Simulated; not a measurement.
**Mg2TiO4: field gradients at two levels of theory**

Cell: a Materials Project structure (computed, not necessarily an observed phase).

Space group P4_122 (No. 91); a = 5.9801, c = 8.3982 Å.

| site | Wyckoff | site symmetry | x | y | z |
| --- | --- | --- | --- | --- | --- |
| Mg1 | 4a | .2. | 0.0000 | 0.2476 | 0.0000 |
| Mg4 | 4c | ..2 | 0.2521 | 0.2521 | 0.3750 |
| Ti | 4b | .2. | 0.2371 | 0.5000 | 0.7500 |
| O13 | 8d | 1 | 0.0262 | 0.2622 | 0.7525 |
| O15 | 8d | 1 | 0.2605 | 0.4828 | 0.9838 |

One atom of each set is listed.

First run. Computed with an electronic-structure code: DFT, PBE, plane waves and PAW, scalar-relativistic, 420 eV cutoff, Γ-centred 4×4×3 k-points, Fermi–Dirac smearing 0.02 eV.

| site | V_zz (10²¹ V/m²) | η |
| --- | --- | --- |
| Mg1 | -0.48 | 0.25 |
| Mg4 | 0.17 | 0.65 |
| Ti | -1.31 | 0.19 |
| O13 | 0.73 | 0.65 |
| O15 | -0.89 | 0.89 |

Second run. The same atoms and settings, except that the functional is r2SCAN and the cutoff is 500 eV.

Problem. Given the first result, estimate the second.

Solution. 

| site | V_zz | η | change of V_zz |
| --- | --- | --- | --- |
| Mg1 | -0.47 | 0.28 | +0.01 |
| Mg4 | 0.18 | 0.73 | +0.01 |
| Ti | -1.34 | 0.15 | -0.03 |
| O13 | 0.78 | 0.62 | +0.05 |
| O15 | -1.01 | 0.55 | -0.12 |

The largest change of V_zz is on O15, from -0.89 to -1.01. The whole tensor moves most on O13, by 0.26 along its most changed direction. In per cent, |V_zz| changes by +2 on Ti, +7 to +14 on O (all sites that start above 0.5). Where |V_zz| stays above 0.1, η moves most on O15, from 0.89 to 0.55.

Cost: of two timed runs behind this (inputs of 28 atoms), the shorter took 86 s of wall time and the longer 2.8 min, on one thread of Arm Neoverse V1. Launch command: `dft run input.yaml --threads 1 --pin off --max-ram 2560MiB --backend cpu --events-out ev --progress --plain --runs-dir out`. The hosts were shared, so the times are rough. The program was a development build.
